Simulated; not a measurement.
Crystal: CaAs2Pd2.

```
Pd As Ca
1.0
    -2.15490    2.15490    5.11336
     2.15490   -2.15490    5.11336
     2.15490    2.15490   -5.11336
Pd As Ca
2 2 1
Direct
  0.25000 0.75000 0.50000
  0.75000 0.25000 0.50000
  0.62025 0.62025 0.00000
  0.37975 0.37975 0.00000
  0.00000 0.00000 0.00000
```

The cell is a database's computed one.

```yaml
Program: an electronic-structure code
Task: relaxation of cell and atoms
Functional: RPBE
Dispersion: D3(BJ)
Potentials_or_basis: built-in PAW
Cutoff: "420 eV (not typed: the program's choice for these potentials)"
k_mesh: 9 × 9 × 9
Occupations: fermi-dirac, width 0.05 eV
Spin: no spin polarisation
```

At the start: volume 19.00 Å³/atom.

Q: Where does the relaxation end?

A: It ends after 8 steps and the volume is 15.49 Å³/atom (-18.5 %); space group I4/mmm (No. 139, to 0.05 Å).

The path:
| step | energy change (eV) | largest force (eV/Å) | volume (Å³) |
| --- | --- | --- | --- |
| 1 | 0.0000 | 0.0529 | 94.98 |
| 2 | -1.2661 | 0.6534 | 82.49 |
| 3 | -1.4047 | 0.3667 | 75.22 |
| 4 | -1.4587 | 0.1936 | 77.61 |
| 5 | -1.4626 | 0.0311 | 77.47 |
| 6 | -1.4628 | 0.0117 | 77.42 |
| 7 | -1.4628 | 0.0018 | 77.44 |
| 8 | -1.4568 | 0.0006 | 77.44 |

Final structure:
```yaml
crystal:
  lattice:
    - [-1.96296, 1.96296, 5.02408]
    - [1.96296, -1.96296, 5.02408]
    - [1.96296, 1.96296, -5.02408]
  atoms:
    - { symbol: Pd, position: [0.25000, 0.75000, 0.50000] }
    - { symbol: Pd, position: [0.75000, 0.25000, 0.50000] }
    - { symbol: As, position: [0.61163, 0.61163, 0.00000] }
    - { symbol: As, position: [0.38837, 0.38837, 0.00000] }
    - { symbol: Ca, position: [0.00000, 0.00000, 0.00000] }
```

Caveat: the volume moved by over 15 %; the plane-wave basis is chosen anew once the cell has moved, so the energies of steps on either side of that aren't comparable; pairwise dispersion overbinds metals, which lowers pressure and volume; the PAW data sets come from PBE, with cores solved anew for the run's functional, which leaves a small shift of forces and pressure.

The RPBE+D3(BJ) cell relaxation behind this (5 atoms in its input) needed 34 s of wall time on 2 threads of Intel Xeon 6975P-C (Granite Rapids), with a peak memory of 0.66 GiB. Launch command: `dft run input.yaml --threads 2 --pin off --max-ram 5632MiB --backend cpu --events-out ev --progress --plain --runs-dir out`. The host was shared with other jobs. The program was a development build.
